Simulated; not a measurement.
# VO2: relaxation and properties

This session takes VO2 and sets out to find the equilibrium cell and see whether it has a gap, which orbitals make up the states near it and how charge is shared.

Computed with an electronic-structure code (DFT PBE, scalar-relativistic, plane waves, PAW, unless a step's input says otherwise).

1 further run of the same task is left out (it didn't finish).

## (1) The starting structure

The structure is orthorhombic, space group Pnnm (No. 58). The conventional cell has a = 4.479 Å, b = 4.530 Å, c = 3.038 Å, α = 90.00°, β = 90.00°, γ = 90.00°. V (site symmetry 2/m) has 6 O at 1.91 to 1.99 Å as nearest neighbours. Around O (site symmetry m) lie 3 V at 1.91 to 1.99 Å.

Structure file:

```cif
data_structure
_symmetry_space_group_name_H-M 'P 1'
_symmetry_Int_Tables_number 1
_cell_length_a 4.4788
_cell_length_b 4.5295
_cell_length_c 3.0375
_cell_angle_alpha 90.000
_cell_angle_beta 90.000
_cell_angle_gamma 90.000
_cell_volume 61.62
loop_
_atom_site_label
_atom_site_type_symbol
_atom_site_fract_x
_atom_site_fract_y
_atom_site_fract_z
_atom_site_occupancy
V1 V 0.00000 0.00000 0.50000 1
V2 V 0.50000 0.50000 0.00000 1
O1 O 0.29027 0.30833 0.50000 1
O2 O 0.70973 0.69167 0.50000 1
O3 O 0.20973 0.80833 0.00000 1
O4 O 0.79027 0.19167 0.00000 1
```

The structure comes from the Materials Project (structure only).

## (2) A first look at the start

Input file input.yaml:

```yaml
crystal:
  lattice:
    - [4.478754, 0.0, 0.0]
    - [0.0, 4.529512, 0.0]
    - [0.0, 0.0, 3.03751]
  atoms:
    - { symbol: V, position: [0.0, 0.0, 0.5], spin: 2.0 }
    - { symbol: V, position: [0.5, 0.5, 0.0], spin: 2.0 }
    - { symbol: O, position: [0.290267, 0.308326, 0.5] }
    - { symbol: O, position: [0.709733, 0.691674, 0.5] }
    - { symbol: O, position: [0.209733, 0.808326, 0.0] }
    - { symbol: O, position: [0.790267, 0.191674, 0.0] }
basis:
  ecutwfc: 420
kpoints:
  mp_grid: { grid: [4, 4, 6] }
hamiltonian:
  xc: pbe
scf:
  occupations: { method: gaussian, width: 0.1 }
  lower_state_search: "off"
output:
  forces: true
  stress: true
  eigenvalues: true
  populations: true
magnetization:
  spin_polarized: true
```

Launch:

```sh
dft run input.yaml --threads 1 --pin off --max-ram 2560MiB --backend cpu --events-out ev --progress --plain --runs-dir out
```

Output, shortened:

```text
[...]
SCF converged after 15 iterations
Magnetization: 2.0000 μB (26.0000 up, 24.0000 down)
Absolute magnetization: 2.5694 μB (∫|ρ↑−ρ↓|, with the PAW one-centre terms)
Spin contamination: 0.0488 ħ² per cell (⟨S²⟩ above its minimum at these occupations)
Per-site moments (μB) at R_I (Å): [(0.8573767599340707, 0.7870525019932968), (0.8573767599340715, 0.7870525019932968), (-0.06436520331299908, 0.7870525019932968), (-0.06436520331299908, 0.7870525019932969), (-0.064365203312999, 0.7870525019932968), (-0.06436520331299901, 0.7870525019932969)]
Free energy (F): -8098.461484 eV
[...]
E sigma→0 (E₀):  -8098.447064 eV
Entropy (-TS):   -0.028841 eV (-4.807 meV/atom)
[...]
  atom   4  O     -0.21818884    -0.09847914     0.00000000
  atom   5  O     -0.21818884     0.09847914     0.00000000
  atom   6  O      0.21818884    -0.09847914    -0.00000000
[...]
--- Stress (GPa, compression-positive) ---
       -2.761428       0.000000       0.000000
        0.000000      -2.202075       0.000000
        0.000000       0.000000     -20.191724
  P = ⅓ Tr σ = -8.3851 GPa (-83.851 kbar)
--- Band table (eV; the first three rows and the last of 72) ---
[...]
--- Löwdin populations: 6 sites ---
  site symbol       q [e]    m [muB]
     0      V     11.6106     1.1526
     1      V     11.6106     1.1526
     2      O      6.6540    -0.0805
     3      O      6.6540    -0.0805
     4      O      6.6540    -0.0805
     5      O      6.6540    -0.0805
  spilling = 0.003259 (of n_electrons = 50.000000)
```

Run time: 15 s. Hardware: 1 thread of Arm Neoverse V1, shared host; peak memory 0.39 GiB.

Site by site:

| atom | moment in the atom's sphere (μB) | Löwdin electrons |
| --- | --- | --- |
| V1 | 0.86 | 11.61 |
| V2 | 0.86 | 11.61 |
| O3 | -0.06 | 6.65 |
| O4 | -0.06 | 6.65 |
| O5 | -0.06 | 6.65 |
| O6 | -0.06 | 6.65 |

The Löwdin counts miss 0.16 of the 50 electrons, which the atomic orbitals do not span, so they are no charges.

From the probe: pressure -8.4 GPa, largest force 0.24 eV/Å, gap on this mesh none (metal). Stress or forces are large, so a loose relaxation on a coarse mesh comes first.

## (3) A loose first relaxation

Changes to input.yaml since step 2:

```diff
@@ -6,4 +6,4 @@
   atoms:
-    - { symbol: V, position: [0.0, 0.0, 0.5], spin: 2.0 }
-    - { symbol: V, position: [0.5, 0.5, 0.0], spin: 2.0 }
+    - { symbol: V, position: [0.0, 0.0, 0.5], spin: 0.94 }
+    - { symbol: V, position: [0.5, 0.5, 0.0], spin: 0.94 }
     - { symbol: O, position: [0.290267, 0.308326, 0.5] }
@@ -20,3 +20,2 @@
   occupations: { method: gaussian, width: 0.1 }
-  lower_state_search: "off"
 output:
@@ -28 +27,6 @@
   spin_polarized: true
+relax:
+  adjacent_minimum: "off"
+  f_tol: 0.05
+  max_steps: 80
+  cell: { stress_tol: 0.5 }
```

Launch:

```sh
dft run input.yaml --threads 1 --pin off --max-ram 2560MiB --backend cpu --events-out ev --progress --plain --runs-dir out
```

Output:

```text
Warning: RAYON_NUM_THREADS=1 ignored (pool sized by the plan → 1); use --threads N
Engine: dft, aarch64-unknown-linux-gnu
Pseudopotentials: kind: paw
Pseudopotential: V, paw, valence charge 13, recommended cutoff 420 eV (normal), V.paw
Pseudopotential: O, paw, valence charge 6, recommended cutoff 420 eV (normal), O.paw
Functional definition: PBE
  parameter kappa = 0.804
  parameter beta = 0.06672455060314922
  exchange = pbe_x(kappa = kappa, mu = beta*pi^2/3)
  correlation = pbe_c(beta = beta)
Crystal: 6 atoms, lattice volume = 61.621 Å³
Basis set: ecut = 420 eV, 1203 PW (Γ), exchange–correlation on 60×64×48 points (8 copies of the dense FFT grid, shifted against one another)
Bands: 32, of which v1, the nominal top of the filled ones, is band 25 counted from 1 (24 counted from 0)
Symmetry: 8 space group operations
Space group: Pnnm (ITA 58), of the structure as read, at distance tolerance 3.9e-5 Å
Magnetic group: BNS 58.393 (UNI 491), of the structure as read, at distance tolerance 3.9e-5 Å
k-points: 36 of 96
Non-local potential: V, projectors of the file, l = 0: 3, l = 1: 2, l = 2: 3, l = 3: 1
Non-local potential: O, projectors of the file, l = 0: 2, l = 1: 2, l = 2: 1
PAW form: soft (Blöchl's): semilocal exchange-correlation on the pseudo side does not see the compensation charge
PAW one-centre angular grid: V, 590 points (default); XC on 64 Gauss nodes
PAW one-centre angular grid: O, 110 points (default); XC on 64 Gauss nodes
Initial density: superposition of atomic densities (chi_scale 0.1, normalization cell, long waves kept (reshape's long-wave potential 0.00 eV rms))
Starting moments: Σ|m| = 1.88 μB on 2 of 6 sites
Initial wavefunctions: pseudopotential atomic-orbital guess
Functional: x = pbe(κ = 0.804, μ = 0.2195149727645171), c = pbe(β = 0.06672455060314922)
iter 1 solved again at ethr=2.41e-3 eV; its pass at ethr=3.10e-3 eV (dr2=1.21e0 eV) is discarded
SCF iter   1: F=—  HF=-8098.887012 eV  |F-HF|=—  |Δ(HF+E_count)|=         —  Δρ=2.87e-2 (↑2.78e-2 ↓2.87e-2)  dr2=1.21e0  dr2_m=1.31e-1  M=1.987 μB ∫|m|=2.178 μB  β_m=0.30  ethr=2.41e-3  ⟨swp⟩=1.0  Hψ=10549  notcnv=0
Mixer restart at iter 1: flushing history
preconditioner: auto → Kerker (q_TF=auto, 2.635 Å⁻¹)  [metal: Δε(μ)=0.004 eV  Ē_g=9.216 eV  σ=0.100 eV  W_gap=0.02  n_scr=18 (ndim 8)  ℏωp=27.6 eV  f_vac=0.000  D(μ)=6.04/eV (n_scr^D=72)]
spin=Collinear: Kerker preconditioning applied to the charge; magnetization (m = ρ↑ − ρ↓) channel mixes plain (no charge-response kernel on spin).
SCF iter   2: F=—  HF=-8098.440484 eV  |F-HF|=—  |Δ(HF+E_count)|=   4.47e-1  Δρ=2.35e-2 (↑2.35e-2 ↓2.01e-2)  dr2=6.92e-1  dr2_m=8.34e-2  M=1.999 μB ∫|m|=2.249 μB  β_m=0.62  ethr=2.41e-3  ⟨swp⟩=2.0  Hψ=2743  notcnv=0
SCF iter   3: F=—  HF=-8098.478116 eV  |F-HF|=—  |Δ(HF+E_count)|=   3.76e-2  Δρ=9.06e-3 (↑7.33e-3 ↓9.06e-3)  dr2=1.59e-1  dr2_m=6.84e-3  M=2.000 μB ∫|m|=2.418 μB  β_m=0.65  ethr=1.38e-3  ⟨swp⟩=2.1  Hψ=3809  notcnv=0
SCF iter   4: F=—  HF=-8098.442495 eV  |F-HF|=—  |Δ(HF+E_count)|=         —  Δρ=3.75e-3 (↑3.06e-3 ↓3.75e-3)  dr2=2.58e-2  dr2_m=1.22e-3  M=2.000 μB ∫|m|=2.544 μB  β_m=0.65  ethr=3.18e-4  ⟨swp⟩=2.9  Hψ=4499  notcnv=0  defer=64
Mixer restart at iter 4: flushing history
SCF iter   5: F=—  HF=-8098.454498 eV  |F-HF|=—  |Δ(HF+E_count)|=   1.20e-2  Δρ=2.05e-3 (↑1.76e-3 ↓2.05e-3)  dr2=1.01e-2  dr2_m=3.25e-4  M=2.000 μB ∫|m|=2.556 μB  β_m=0.83  ethr=5.16e-5  ⟨swp⟩=2.0  Hψ=3185  notcnv=0  defer=72
SCF iter   6: F=—  HF=-8098.460907 eV  |F-HF|=—  |Δ(HF+E_count)|=   6.41e-3  Δρ=5.02e-4 (↑5.02e-4 ↓4.25e-4)  dr2=6.42e-4  dr2_m=6.60e-6  M=2.000 μB ∫|m|=2.571 μB  β_m=0.91  ethr=2.02e-5  ⟨swp⟩=2.1  Hψ=3429  notcnv=0  defer=76
SCF iter   7: F=—  HF=-8098.461297 eV  |F-HF|=—  |Δ(HF+E_count)|=   3.90e-4  Δρ=5.18e-4 (↑5.18e-4 ↓4.96e-4)  dr2=5.64e-4  dr2_m=2.56e-6  M=2.000 μB ∫|m|=2.574 μB  β_m=0.81  ethr=1.28e-6  ⟨swp⟩=2.0  Hψ=3819  notcnv=0  defer=76
SCF iter   8: F=—  HF=-8098.461384 eV  |F-HF|=—  |Δ(HF+E_count)|=   8.71e-5  Δρ=1.40e-4 (↑1.28e-4 ↓1.40e-4)  dr2=4.15e-5  dr2_m=1.95e-6  M=2.000 μB ∫|m|=2.572 μB  β_m=0.90  ethr=1.13e-6  ⟨swp⟩=2.3  Hψ=3450  notcnv=0  defer=76
SCF iter   9: F=—  HF=-8098.461483 eV  |F-HF|=—  |Δ(HF+E_count)|=   9.88e-5  Δρ=9.19e-5 (↑9.19e-5 ↓4.09e-5)  dr2=9.21e-6  dr2_m=4.72e-7  M=2.000 μB ∫|m|=2.570 μB  β_m=0.95  ethr=8.31e-8  ⟨swp⟩=2.3  Hψ=3814  notcnv=0  defer=76
SCF iter  10: F=—  HF=-8098.461484 eV  |F-HF|=—  |Δ(HF+E_count)|=   1.68e-6  Δρ=3.52e-5 (↑3.52e-5 ↓1.94e-5)  dr2=1.50e-6  dr2_m=5.23e-8  M=2.000 μB ∫|m|=2.570 μB  β_m=0.98  ethr=1.84e-8  ⟨swp⟩=2.2  Hψ=3151  notcnv=0  defer=76
SCF iter  11: F=—  HF=-8098.461484 eV  |F-HF|=—  |Δ(HF+E_count)|=   1.31e-7  Δρ=3.79e-6 (↑3.79e-6 ↓2.59e-6)  dr2=2.21e-8  dr2_m=9.43e-10  M=2.000 μB ∫|m|=2.569 μB  β_m=0.98  ethr=3.01e-9  ⟨swp⟩=2.4  Hψ=3506  notcnv=0  defer=76
SCF iter  12: F=-8098.461484 eV  HF=-8098.461484 eV  |F-HF|=8.35e-10  |Δ(HF+E_count)|=   9.82e-9  Δρ=1.32e-6 (↑8.76e-7 ↓1.32e-6)  dr2=2.06e-9  dr2_m=1.94e-10  M=2.000 μB ∫|m|=2.569 μB  ethr=4.41e-11  ⟨swp⟩=3.9  Hψ=7578  notcnv=0
SCF 1 converged in 12 iterations: F = -8098.461484 eV  dr2 = 2.06e-9
relax step   1: F+E_penalty+E_count = -8098.46148449 eV  Δ(F+E_penalty+E_count) = +0.000e0 eV  max|allowed force component| = 2.182e-1 eV/Å  Δτ_max = 0.0000 Å  P = -8.385 GPa  Ω = 61.621 Å³  (12 SCF iters, dr2 threshold 1.00e-7 eV, accepted)
[... 18 lines left out ...]
relax step   2: F+E_penalty+E_count = -8098.68204610 eV  Δ(F+E_penalty+E_count) = -2.206e-1 eV  max|allowed force component| = 3.966e-1 eV/Å  Δτ_max = 0.0280 Å  P = -4.297 GPa  Ω = 60.356 Å³  energy of the carried Pulay correction = +6.431e-3 eV  (9 SCF iters, dr2 threshold 6.00e-7 eV, accepted)
[... 20 lines left out ...]
relax step   3: F+E_penalty+E_count = -8098.75009400 eV  Δ(F+E_penalty+E_count) = -6.805e-2 eV  max|allowed force component| = 9.504e-2 eV/Å  Δτ_max = 0.0236 Å  P = +3.250 GPa  Ω = 58.728 Å³  energy of the carried Pulay correction = +1.491e-2 eV  (11 SCF iters, dr2 threshold 6.00e-7 eV, accepted)
[... 15 lines left out ...]
relax step   4: F+E_penalty+E_count = -8098.75996085 eV  Δ(F+E_penalty+E_count) = -9.867e-3 eV  max|allowed force component| = 6.790e-2 eV/Å  Δτ_max = 0.0107 Å  P = -0.150 GPa  Ω = 59.587 Å³  energy of the carried Pulay correction = +1.040e-2 eV  (8 SCF iters, dr2 threshold 6.00e-7 eV, accepted)
[... 12 lines left out ...]
relax step   5: F+E_penalty+E_count = -8098.76150951 eV  Δ(F+E_penalty+E_count) = -1.549e-3 eV  max|allowed force component| = 2.850e-3 eV/Å  Δτ_max = 0.0200 Å  P = +0.122 GPa  Ω = 59.590 Å³  energy of the carried Pulay correction = +1.039e-2 eV  (7 SCF iters, dr2 threshold 2.88e-7 eV, accepted)
[... 13 lines left out ...]
relax step   6: F+E_penalty+E_count = -8098.75998841 eV  Δ(F+E_penalty+E_count) = +1.521e-3 eV  max|allowed force component| = 2.771e-3 eV/Å  Δτ_max = 0.0000 Å  P = +0.049 GPa  Ω = 59.590 Å³  stress off target by 4.20e-1 GPa  SCF on the basis re-selected at this cell (its energy is not comparable with the rows above)  (7 SCF iters)
basis re-selected at this cell: Δ(F+E_penalty+E_count) = +1.521e-3 eV, ΔP = -0.073 GPa vs the last step (what re-selecting the basis moved, of the pressure what is left beyond the Pulay correction that the steps carried, after the strain that the cell walked since its last selection, with what the two solves' SCF thresholds leave and, on support functions, any second-order correction that the steps lacked; it is no measure of the basis error at this ecutwfc). The dense FFT grid was sized anew with the basis: this SCF ran on 32×32×20 points, the steps before it on 30×32×24, so part of this shift can come from that change (see relax.cell in the input reference). This SCF's stress stands 4.20e-1 GPa from its target on what of the cell is left free (relax.cell.stress_tol is 5.00e-1 GPa) and its largest allowed force component is 2.77e-3 eV/Å (relax.f_tol is 5.00e-2 eV/Å): within both
SCF converged after 7 iterations
Magnetization: 1.9985 μB (25.9992 up, 24.0008 down)
Absolute magnetization: 2.4313 μB (∫|ρ↑−ρ↓|, with the PAW one-centre terms)
Spin contamination: 0.0411 ħ² per cell (⟨S²⟩ above its minimum at these occupations)
Per-site moments (μB) at R_I (Å): [(0.8326425455664809, 0.7932839623479637), (0.83264254556648, 0.7932839623479638), (-0.04752845984184981, 0.7932839623479638), (-0.04752845984184987, 0.7932839623479638), (-0.047528459841850015, 0.793283962347964), (-0.04752845984185013, 0.7932839623479637)]
Free energy (F): -8098.759988 eV
Harris-Foulkes:  -8098.759988 eV  (|F-HF|=3.54e-10)
Internal energy: -8098.747024 eV  (E = F + TS)
E sigma→0 (E₀):  -8098.753506 eV
Entropy (-TS):   -0.012965 eV (-2.161 meV/atom)
Fermi energy:    10.857041 eV
--- Per-component energies (eV) ---
  E_band       = -451.153650
  E_kinetic    = 1369.133055
  E_local      = -3585.899252  (includes V_loc(G=0)·N_el)
  E_nonlocal   = 91.908554
  E_hartree    = 1453.680337
  E_xc         = -555.175293
  E_vxc        = -706.243516  (∫ρ·V_xc dr)
  E_paw        = -2851.384089  (= ΣΔE_a)
  E_vpaw       = -527.423530  (= ΣTr[D̂ρ^β])
  E_aug_tail   = 0.010417  (compensation charges beyond the density's cutoff)
  E_ewald      = -4021.020753
  E_smearing   = -0.012965  (= −TS)
  E_closure    = -0.000000  (closes the sum)
  Σ components = -8098.759988   (vs F -8098.759988, Δ=0.00e0)
--- Forces (eV/Å), atoms counted from 1 ---
  atom   1  V      0.00000000     0.00000000     0.00000000
  atom   2  V      0.00000000    -0.00000000    -0.00000000
  atom   3  O      0.00277086     0.00247687    -0.00000000
  atom   4  O     -0.00277086    -0.00247687     0.00000000
  atom   5  O     -0.00277086     0.00247687     0.00000000
  atom   6  O      0.00277086    -0.00247687    -0.00000000
  max |Σ_I F_I| component: 8.67e-19 eV/Å
--- Stress (GPa, compression-positive) ---
        0.253835       0.000000       0.000000
        0.000000       0.312342       0.000000
        0.000000       0.000000      -0.419886
  P = ⅓ Tr σ = 0.0488 GPa (0.488 kbar)
--- Band table (eV; the first three rows and the last of 72) ---
  k-point 0 ↑: bands = ["-55.2093", "-55.2007", "-29.0341", "-29.0340", "-28.9562", "-28.9511", "-28.9511", "-28.9373", "-9.1341", "-7.7066", "-7.2254", "-7.2237", "3.1151", "3.7243", "4.1339", "5.5037", "5.5052", "6.4651", "6.4659", "7.4501", "8.8077", "8.9356", "8.9382", "9.3409", "9.8370", "10.0693", "10.5131", "10.5133", "10.6173", "12.6447", "12.7475", "14.8854"]
[... 3 lines left out ...]
--- Relaxed structure (5 steps of the walk, 5 accepted, 1 SCFs on fresh bases) ---
  F+E_penalty+E_count = -8098.75998841 eV   max|allowed force component| = 2.771e-3 eV/Å   (the final SCF, on the basis selected at the relaxed cell)
  cell:  # Å, volume = 59.5903 Å³
    - [4.580870566807463, 1.1356010086577209e-32, 1.0390573249686018e-17]
    - [1.0822132758534842e-32, 4.578354541268468, -3.0920356264346965e-33]
    - [7.046930943662852e-18, -2.073532233859112e-33, 2.8413078880509293]
  atoms:
    - { symbol: V, position: [6.455379762529235e-20, -2.6728981531391166e-19, 0.49999999999999994] }
    - { symbol: V, position: [0.49999999999999994, 0.5, -3.851859888774472e-34] }
    - { symbol: O, position: [0.2999588904060628, 0.2997697958739779, 0.49999999999999994] }
    - { symbol: O, position: [0.7000411095939371, 0.7002302041260222, 0.49999999999999994] }
    - { symbol: O, position: [0.20004110959393717, 0.7997697958739778, 7.932831349932159e-19] }
    - { symbol: O, position: [0.7999588904060629, 0.20023020412602213, -7.932831349932162e-19] }
--- Löwdin populations: 6 sites ---
  site symbol       q [e]    m [muB]
     0      V     11.6432     1.1145
     1      V     11.6432     1.1145
     2      O      6.6383    -0.0616
     3      O      6.6383    -0.0616
     4      O      6.6383    -0.0616
     5      O      6.6383    -0.0616
  spilling = 0.003206 (of n_electrons = 50.000000)
```

Wall time 70 s (1 thread of Arm Neoverse V1, shared host); peak memory 0.41 GiB.

Relaxation path:

```
step  energy from step 1 (eV/cell)  largest force component (eV/Å)  pressure (GPa)  volume (Å³)
   1                        0.0000                          0.2182           -8.38        61.62
   2                       -0.2206                          0.3966           -4.30        60.36
   3                       -0.2886                          0.0950            3.25        58.73
   4                       -0.2985                          0.0679           -0.15        59.59
   5                       -0.3000                          0.0029            0.12        59.59
   6                       -0.2985                          0.0028            0.05        59.59
```

Step 1 is the start. Step 6 repeats the geometry before it on a plane-wave basis chosen anew for that cell, so its energy need not be comparable with the rows above.

|  | before | after | change |
| --- | --- | --- | --- |
| a (Å) | 4.479 | 4.581 | +2.3 % |
| b (Å) | 4.530 | 4.578 | +1.1 % |
| c (Å) | 3.038 | 2.841 | -6.5 % |
| volume (Å³/atom) | 10.27 | 9.93 | -3.3 % |
| shortest distance (Å) | 1.908 | 1.923 | +0.8 % |
| space group (0.01 Å) | Pnnm | P4_2/mnm | changed |

The run keeps the 8 symmetry operations of the start, so it could not have lowered the symmetry.

Per atom:

| atom | moment in the atom's sphere (μB) | Löwdin electrons |
| --- | --- | --- |
| V1 | 0.83 | 11.64 |
| V2 | 0.83 | 11.64 |
| O3 | -0.05 | 6.64 |
| O4 | -0.05 | 6.64 |
| O5 | -0.05 | 6.64 |
| O6 | -0.05 | 6.64 |

The Löwdin counts miss 0.16 of the 50 electrons, which the atomic orbitals do not span, so they are no charges.

(Part 1 of 4 ends here.)
